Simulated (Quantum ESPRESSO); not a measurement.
# HgS (P3_221) in Quantum ESPRESSO: further runs, part 2 of 2

Quantum ESPRESSO 7.5. The steps go on from the part before.

## Step 4: Single point, LDA, 23.08 Å³/atom

File pw.in:

```
&CONTROL
  calculation = 'scf'
  prefix = 'pwscf'
  outdir = './tmp'
  pseudo_dir = './pseudo'
  tstress = .true.
  disk_io = 'nowf'
/
&SYSTEM
  ibrav = 0
  nat = 6
  ntyp = 2
  ecutwfc = 45
  ecutrho = 360
  nbnd = 37
  occupations = 'smearing'
  smearing = 'fd'
  degauss = 0.00367493
/
&ELECTRONS
  conv_thr = 1.2d-09
  electron_maxstep = 120
  mixing_beta = 0.5
/
ATOMIC_SPECIES
Hg   200.5920 hg_lda_v1.uspp.F.UPF
S     32.0600 s_lda_v1.4.uspp.F.UPF
CELL_PARAMETERS angstrom
   4.1171803698    0.0000000000    0.0000000000
  -2.0585901849    3.5655827923    0.0000000000
   0.0000000000    0.0000000000    9.4322665360
ATOMIC_POSITIONS crystal
Hg     0.2802000000    0.2802000000    0.0000000000
Hg     0.0000000000    0.7198000000    0.3333333333
Hg     0.7198000000    0.0000000000    0.6666666667
S      0.5111000000    0.5111000000    0.5000000000
S      0.0000000000    0.4889000000    0.8333333333
S      0.4889000000    0.0000000000    0.1666666667
K_POINTS automatic
8 8 3 0 0 0
```

Launch:

```console
$ OMP_NUM_THREADS=1 mpirun -n 2 pw.x -nk 2 -in pw.in > pw.out
```

Wall time 66 s (2 MPI ranks of Arm Neoverse V2, shared host); peak memory 0.58 GiB.

It converged, with:

| Item | Value |
| --- | --- |
| Free energy | -5372.6211 eV |
| Pressure | -0.2 GPa |
| Band gap on the k mesh | 1.36 eV, indirect (least direct gap 1.40 eV) |

Caveat: spin-orbit coupling is left out, which moves the levels of the heavy elements; an odd mesh through Γ misses points on the zone boundary, where band edges often lie.

## Step 5: Single point, LDA, 23.55 Å³/atom

pw.in, as its differences from that of step 4:

```diff
@@ -28,5 +28,5 @@
 CELL_PARAMETERS angstrom
-   4.1171803698    0.0000000000    0.0000000000
-  -2.0585901849    3.5655827923    0.0000000000
-   0.0000000000    0.0000000000    9.4322665360
+   4.1450000000    0.0000000000    0.0000000000
+  -2.0725000000    3.5896752987    0.0000000000
+   0.0000000000    0.0000000000    9.4960000000
 ATOMIC_POSITIONS crystal
```

Launch:

```console
$ OMP_NUM_THREADS=1 mpirun -n 2 pw.x -nk 2 -in pw.in > pw.out
```

Wall time 71 s (2 MPI ranks of Arm Neoverse V2, shared host); peak memory 0.6 GiB.

The run converged. Its results:

```
Free energy            : -5372.6055 eV
Pressure               : -1.6 GPa
Band gap on the k mesh : 1.30 eV, indirect (least direct gap 1.34 eV)
```

Caveat: spin-orbit coupling is left out, which moves the levels of the heavy elements; an odd mesh through Γ misses points on the zone boundary, where band edges often lie.

## Step 6: Single point, LDA, 24.02 Å³/atom

pw.in, as its differences from that of step 5:

```diff
@@ -28,5 +28,5 @@
 CELL_PARAMETERS angstrom
-   4.1450000000    0.0000000000    0.0000000000
-  -2.0725000000    3.5896752987    0.0000000000
-   0.0000000000    0.0000000000    9.4960000000
+   4.1724511311    0.0000000000    0.0000000000
+  -2.0862255656    3.6134486756    0.0000000000
+   0.0000000000    0.0000000000    9.5588892500
 ATOMIC_POSITIONS crystal
```

Potentials or basis: GBRV 1.5 LDA.

Launch:

```console
$ OMP_NUM_THREADS=1 mpirun -n 2 pw.x -nk 2 -in pw.in > pw.out
```

Run time: 75 s. Hardware: 2 MPI ranks of Arm Neoverse V2, shared host; peak memory 0.6 GiB.

It converged, with:

```yaml
Free_energy: -5372.5669 eV
Pressure: -2.8 GPa
Band_gap_on_the_k_mesh: 1.25 eV, indirect (least direct gap 1.28 eV)
```

Caveat: spin-orbit coupling is left out, which moves the levels of the heavy elements; an odd mesh through Γ misses points on the zone boundary, where band edges often lie.

## Step 7: Single point, LDA, 24.49 Å³/atom

pw.in, as its differences from that of step 6:

```diff
@@ -28,5 +28,5 @@
 CELL_PARAMETERS angstrom
-   4.1724511311    0.0000000000    0.0000000000
-  -2.0862255656    3.6134486756    0.0000000000
-   0.0000000000    0.0000000000    9.5588892500
+   4.1995457288    0.0000000000    0.0000000000
+  -2.0997728644    3.6369132855    0.0000000000
+   0.0000000000    0.0000000000    9.6209616987
 ATOMIC_POSITIONS crystal
```

Launch:

```console
$ OMP_NUM_THREADS=1 mpirun -n 2 pw.x -nk 2 -in pw.in > pw.out
```

Wall time 77 s (2 MPI ranks of Arm Neoverse V2, shared host); peak memory 0.62 GiB.

The run converged. Its results:

```
Free energy            : -5372.5077 eV
Pressure               : -3.9 GPa
Band gap on the k mesh : 1.20 eV, indirect (least direct gap 1.22 eV)
```

Caveat: spin-orbit coupling is left out, which moves the levels of the heavy elements; an odd mesh through Γ misses points on the zone boundary, where band edges often lie.

## Step 8: Single point, LDA, 24.96 Å³/atom

pw.in, as its differences from that of step 7:

```diff
@@ -28,5 +28,5 @@
 CELL_PARAMETERS angstrom
-   4.1995457288    0.0000000000    0.0000000000
-  -2.0997728644    3.6369132855    0.0000000000
-   0.0000000000    0.0000000000    9.6209616987
+   4.2262951489    0.0000000000    0.0000000000
+  -2.1131475745    3.6600789629    0.0000000000
+   0.0000000000    0.0000000000    9.6822433617
 ATOMIC_POSITIONS crystal
```

Launch:

```console
$ OMP_NUM_THREADS=1 mpirun -n 2 pw.x -nk 2 -in pw.in > pw.out
```

It took 76 s on 2 MPI ranks of Arm Neoverse V2, shared host; peak memory 0.62 GiB.

The run converged. Its results:

```yaml
Free_energy: -5372.4303 eV
Pressure: -4.9 GPa
Band_gap_on_the_k_mesh: 1.15 eV, indirect (least direct gap 1.16 eV)
```

Caveat: spin-orbit coupling is left out, which moves the levels of the heavy elements; an odd mesh through Γ misses points on the zone boundary, where band edges often lie.

## Step 9: Equation of state, LDA

Potentials or basis: GBRV 1.5 LDA.

This step only gathers the single runs of the series.

What came out:

| Quantity | Value |
| --- | --- |
| Equilibrium volume | 23.03 Å³/atom |
| Bulk modulus at fixed shape and positions | 74 GPa |
| Pressure derivative of the bulk modulus | 5.0 |

Energy against volume, from the lowest point:
| volume (Å³/atom) | energy (meV/atom) |
| --- | --- |
| 22.136 | 8.55 |
| 22.607 | 1.80 |
| 23.078 | 0.00 |
| 23.549 | 2.59 |
| 24.020 | 9.02 |
| 24.491 | 18.89 |
| 24.962 | 31.79 |

Caveat: the cell was scaled at fixed shape and fractional positions, which overstates the stiffness of a crystal with free parameters, most of all of layers and chains. Spin-orbit coupling is left out, which matters for the levels of Hg.

## Step 10: Band structure, LDA

pw.in, as its differences from that of step 8:

```diff
@@ -5,4 +5,5 @@
   pseudo_dir = './pseudo'
+  tprnfor = .true.
   tstress = .true.
-  disk_io = 'nowf'
+  disk_io = 'low'
 /
@@ -10,2 +11,3 @@
   ibrav = 0
+  celldm(1) = 8
   nat = 6
@@ -27,6 +29,6 @@
 S     32.0600 s_lda_v1.4.uspp.F.UPF
-CELL_PARAMETERS angstrom
-   4.2262951489    0.0000000000    0.0000000000
-  -2.1131475745    3.6600789629    0.0000000000
-   0.0000000000    0.0000000000    9.6822433617
+CELL_PARAMETERS alat
+  0.9791143483217   0.0000000000000   0.0000000000000
+ -0.4895571741609   0.8479378988597   0.0000000000000
+  0.0000000000000   0.0000000000000   2.2431049099308
 ATOMIC_POSITIONS crystal
```

File bands.in:

```
&CONTROL
  calculation = 'bands'
  prefix = 'pwscf'
  outdir = './tmp'
  pseudo_dir = './pseudo'
  disk_io = 'low'
  verbosity = 'high'
/
&SYSTEM
  ibrav = 0
  celldm(1) = 8
  nat = 6
  ntyp = 2
  ecutwfc = 45
  ecutrho = 360
  nbnd = 37
  occupations = 'smearing'
  smearing = 'fd'
  degauss = 0.00367493
/
&ELECTRONS
  conv_thr = 1d-08
  electron_maxstep = 120
  mixing_beta = 0.5
  diago_full_acc = .true.
  startingwfc = 'random'
/
ATOMIC_SPECIES
Hg   200.5920 hg_lda_v1.uspp.F.UPF
S     32.0600 s_lda_v1.4.uspp.F.UPF
CELL_PARAMETERS alat
  0.9791143483217   0.0000000000000   0.0000000000000
 -0.4895571741609   0.8479378988597   0.0000000000000
  0.0000000000000   0.0000000000000   2.2431049099308
ATOMIC_POSITIONS crystal
Hg     0.2802000000    0.2802000000    0.0000000000
Hg     0.0000000000    0.7198000000    0.3333333333
Hg     0.7198000000    0.0000000000    0.6666666667
S      0.5111000000    0.5111000000    0.5000000000
S      0.0000000000    0.4889000000    0.8333333333
S      0.4889000000    0.0000000000    0.1666666667
K_POINTS crystal
60
 0.0000000000  0.0000000000  0.0000000000 1
 0.0625000000  0.0000000000  0.0000000000 1
 0.1250000000  0.0000000000  0.0000000000 1
 0.1875000000  0.0000000000  0.0000000000 1
 0.2500000000  0.0000000000  0.0000000000 1
 0.3125000000  0.0000000000  0.0000000000 1
 0.3750000000  0.0000000000  0.0000000000 1
 0.4375000000  0.0000000000  0.0000000000 1
 0.5000000000  0.0000000000  0.0000000000 1
 0.4583333333  0.0833333333  0.0000000000 1
 0.4166666667  0.1666666667  0.0000000000 1
 0.3750000000  0.2500000000  0.0000000000 1
 0.3333333333  0.3333333333  0.0000000000 1
 0.3000000000  0.3000000000  0.0000000000 1
 0.2666666667  0.2666666667  0.0000000000 1
 0.2333333333  0.2333333333  0.0000000000 1
 0.2000000000  0.2000000000  0.0000000000 1
 0.1666666667  0.1666666667  0.0000000000 1
 0.1333333333  0.1333333333  0.0000000000 1
 0.1000000000  0.1000000000  0.0000000000 1
 0.0666666667  0.0666666667  0.0000000000 1
 0.0333333333  0.0333333333  0.0000000000 1
 0.0000000000  0.0000000000  0.0000000000 1
 0.0000000000  0.0000000000  0.1666666667 1
 0.0000000000  0.0000000000  0.3333333333 1
 0.0000000000  0.0000000000  0.5000000000 1
 0.0555555556  0.0000000000  0.5000000000 1
 0.1111111111  0.0000000000  0.5000000000 1
 0.1666666667  0.0000000000  0.5000000000 1
 0.2222222222  0.0000000000  0.5000000000 1
 0.2777777778  0.0000000000  0.5000000000 1
 0.3333333333  0.0000000000  0.5000000000 1
 0.3888888889  0.0000000000  0.5000000000 1
 0.4444444444  0.0000000000  0.5000000000 1
 0.5000000000  0.0000000000  0.5000000000 1
 0.4666666667  0.0666666667  0.5000000000 1
 0.4333333333  0.1333333333  0.5000000000 1
 0.4000000000  0.2000000000  0.5000000000 1
 0.3666666667  0.2666666667  0.5000000000 1
 0.3333333333  0.3333333333  0.5000000000 1
 0.3055555556  0.3055555556  0.5000000000 1
 0.2777777778  0.2777777778  0.5000000000 1
 0.2500000000  0.2500000000  0.5000000000 1
 0.2222222222  0.2222222222  0.5000000000 1
 0.1944444444  0.1944444444  0.5000000000 1
 0.1666666667  0.1666666667  0.5000000000 1
 0.1388888889  0.1388888889  0.5000000000 1
 0.1111111111  0.1111111111  0.5000000000 1
 0.0833333333  0.0833333333  0.5000000000 1
 0.0555555556  0.0555555556  0.5000000000 1
 0.0277777778  0.0277777778  0.5000000000 1
 0.0000000000  0.0000000000  0.5000000000 1
 0.5000000000  0.0000000000  0.5000000000 1
 0.5000000000  0.0000000000  0.3333333333 1
 0.5000000000  0.0000000000  0.1666666667 1
 0.5000000000  0.0000000000  0.0000000000 1
 0.3333333333  0.3333333333  0.0000000000 1
 0.3333333333  0.3333333333  0.1666666667 1
 0.3333333333  0.3333333333  0.3333333333 1
 0.3333333333  0.3333333333  0.5000000000 1
```

Launch:

```console
$ OMP_NUM_THREADS=1 mpirun -n 2 pw.x -nk 2 -in pw.in > pw.out
$ OMP_NUM_THREADS=1 mpirun -n 2 pw.x -nk 2 -in bands.in > bands.out
```

Wall time 4.3 min (2 MPI ranks of Arm Neoverse V2, shared host); peak memory 0.58 GiB.

The run converged. Its results:

```yaml
Free_energy: -5372.6055 eV
Pressure: -1.6 GPa
Largest_force: 0.073 eV/Å
Band_gap_on_the_k_mesh: 1.30 eV, indirect (least direct gap 1.34 eV)
Band_gap_along_the_path: 1.30 eV, indirect (least direct gap 1.34 eV)
```

Forces on the atoms (eV/Å):
```
Hg  -0.016 -0.027  0.000
Hg  -0.016  0.027  0.000
Hg   0.031  0.000  0.000
S   -0.036 -0.063  0.000
S   -0.036  0.063  0.000
S    0.073  0.000  0.000
```

Stress tensor (GPa, compression positive):
```
-1.45  0.00  0.00
 0.00 -1.45  0.00
 0.00  0.00 -1.84
```

Levels at the corners of the path, in eV from the valence-band top:
```tsv
point	band 24	band 25	band 26	band 27	band 28	band 29	band 30	band 31
Γ	-1.47	-0.35	-0.03	-0.03	1.30	3.16	3.16	4.71
M	-2.09	-1.13	-0.77	-0.69	1.59	2.83	2.86	3.21
K	-2.70	-1.37	-0.86	-0.86	2.25	2.60	2.60	5.40
Γ	-1.47	-0.35	-0.03	-0.03	1.30	3.16	3.16	4.71
A	-1.35	-0.11	-0.04	-0.04	2.19	2.19	2.76	4.66
L	-1.90	-1.81	-0.78	-0.73	1.89	2.58	2.93	3.88
H	-2.09	-2.03	-2.03	-0.65	2.60	3.25	3.25	4.73
A	-1.35	-0.11	-0.04	-0.04	2.19	2.19	2.76	4.66
L	-1.90	-1.81	-0.78	-0.73	1.89	2.58	2.93	3.88
M	-2.09	-1.13	-0.77	-0.69	1.59	2.83	2.86	3.21
K	-2.70	-1.37	-0.86	-0.86	2.25	2.60	2.60	5.40
H	-2.09	-2.03	-2.03	-0.65	2.60	3.25	3.25	4.73
```

Caveat: some levels on the path didn't converge; spin-orbit coupling is left out, which moves the levels of the heavy elements.
